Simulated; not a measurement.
# Th₂S₃: checking a database structure before trusting its electric field gradients

The cell is an entry of the Crystallography Open Database (COD), atoms as given.

Space group Pnma (No. 62); a = 10.9900, b = 3.9600, c = 10.8500 Å.

| site | Wyckoff | site symmetry | x | y | z |
| --- | --- | --- | --- | --- | --- |
| Th1 | 4c | .m. | 0.5190 | 0.2500 | 0.7000 |
| Th5 | 4c | .m. | 0.3140 | 0.2500 | 0.0220 |
| S9 | 4c | .m. | 0.2060 | 0.2500 | 0.7700 |
| S13 | 4c | .m. | 0.5610 | 0.2500 | 0.1290 |
| S17 | 4c | .m. | 0.8780 | 0.2500 | 0.9470 |

One atom of each set is listed.

All values are calculated (DFT, PBE, plane waves and PAW, scalar-relativistic, 420 eV cutoff, Γ-centred 3×8×3 k-points, Fermi–Dirac smearing 0.05 eV), not measured.

Q: Do the atoms and the cell lie near the calculated equilibrium?

A: No. The largest force is 15 eV/Å, on atom 9 (S: 1 Th at 2.08 Å; also 3 Th at 2.98–3.35 Å), and the pressure is 23.1 GPa, with principal stresses up to 56 GPa in size. Such values can come from a cell under pressure, imprecise or misplaced coordinates, missing atoms or a wrong setting of the space group; the run alone doesn't tell which, and gradients calculated on this entry can't be taken for those of the compound at ambient conditions.

Cost: a run of the calculation behind this (20 atoms in its input) took 78 s on one thread of Intel Xeon Platinum 8559C (Emerald Rapids). The command was `dft run input.yaml --threads 1 --pin off --max-ram 3072MiB --backend cpu --events-out ev --progress --plain --runs-dir out`. The host was shared with other jobs. The program was a development build.
